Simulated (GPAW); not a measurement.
The system is Mg.

```
Mg
1.0
    -1.77276    1.77276    1.77276
     1.77276   -1.77276    1.77276
     1.77276    1.77276   -1.77276
Mg
1
Direct
  0.00000 0.00000 0.00000
```

This isn't the form of Mg at room conditions, which is hcp.

* Program: GPAW 26.7.0
* Task: relaxation of cell and atoms
* Functional: RPBE
* Dispersion: D3(BJ)
* Potentials or basis: the program's PAW data sets (release 1.2.1) made for this functional
* Cutoff: 800 eV
* Basis: pw
* k mesh: 11 × 11 × 11
* Occupations: methfessel-paxton, width 0.2 eV
* Spin: no spin polarisation

At the start: pressure -12.6 GPa; volume 22.29 Å³/atom.

**Question.** Where does the relaxation end?

**Answer.** Over 5 steps the energy falls by 289.1 meV/atom and the volume is 16.62 Å³/atom (-25.4 %); space group Im-3m (No. 229, to 0.05 Å).

The path:
```tsv
step	energy change (eV)	largest force (eV/Å)	pressure (GPa)	volume (Å³)
1	0.0000	0.0000	-12.61	22.29
2	-0.1196	0.0000	-11.02	20.67
3	-0.2438	0.0000	9.74	14.97
4	-0.2869	0.0000	-1.77	16.98
5	-0.2891	0.0000	-0.17	16.62
```

Final structure:
```yaml
crystal:
  lattice:
    - [-1.60757, 1.60757, 1.60757]
    - [1.60757, -1.60757, 1.60757]
    - [1.60757, 1.60757, -1.60757]
  atoms:
    - { symbol: Mg, position: [0.00000, 0.00000, 0.00000] }
```

Caveat: the real-space grid changes only in steps as the cell moves; this smearing can pin the Fermi level at a band edge; the volume moved by over 15 % at a fixed basis, so the end points are rough; pairwise dispersion overbinds metals, which lowers pressure and volume.

The RPBE+D3(BJ) cell relaxation behind this took 48 s of wall time on one thread of Arm Neoverse V1. The host was shared with other jobs.
